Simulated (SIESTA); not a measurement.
## TiSeS under changes of volume

One of the cells (21.715 Å³/atom); the others are scaled copies at fixed shape and fractional positions:

```
Se Ti S
1.0
     3.48827    0.00000    0.00000
    -1.74413    3.02093    0.00000
     0.00000    0.00000    6.18189
Se Ti S
1 1 1
Direct
  0.66667 0.33333 0.24321
  0.33333 0.66667 0.98598
  0.00000 0.00000 0.77081
```

The cell comes from a database or a generator and needn't be the stable form of this composition.

```yaml
Program: SIESTA 5.4.2
Functional: LDA
Potentials_or_basis: PseudoDojo 0.4 standard (LDA files)
Basis: DZP (energy shift 0.003 Ry; two zetas on semicore shells)
Grid_cutoff: 800 Ry
Energy_shift: 0.003 Ry
k_mesh: 9 × 9 × 5
Occupations: fermi-dirac, width 0.05 eV
Spin: no spin polarisation
```

| volume (Å³/atom) | energy over the lowest point (meV/atom) | pressure (GPa) | largest force (eV/Å) |
| --- | --- | --- | --- |
| 20.412 | ? | ? | ? |
| 20.846 | 0.00 | -0.3 | 0.749 |
| 21.280 | 3.47 | -2.2 | 0.500 |
| 21.715 | 11.81 | -3.9 | 0.406 |
| 22.149 | 24.52 | -5.4 | 0.395 |
| 22.583 | 41.16 | -6.8 | 0.539 |
| 23.017 | 61.30 | -8.0 | 0.718 |

Problem. What does the run at 20.412 Å³/atom give?

Solution. Energy over the lowest point 1.96 meV/atom; pressure 1.8 GPa; largest force 1.021 eV/Å.

Worked out: A Birch-Murnaghan fit of order 3 (a polynomial in V^(-2/3)) to the other rows has its minimum at 20.78 Å³/atom, just outside them, with B0 = V·E''(V) = 97 GPa and B' = 4.2 at fixed shape and positions, which overstates the stiffness. It gives 1.97 meV/atom at 20.412 Å³/atom, against the run's 1.96, and -dE/dV = 1.8 GPa, against 1.8.

Energies are extrapolated to zero smearing.

Caveats: the basis of atomic orbitals isn't converged, which shifts pressures, moduli and gaps; forces of over 1 eV/Å show positions far from the minimum, so gaps and moduli don't describe the material at rest (some runs).

Time and hardware: 7 timed runs behind this (LDA single point; inputs of 3 atoms) took 52 to 67 s of wall time each (median 59 s), on one thread of Intel Xeon 6975P-C (Granite Rapids). Launch command of the longest: `siesta < TiSeS.fdf > TiSeS.out 2>&1`. The hosts were shared with other jobs, which can slow a run.
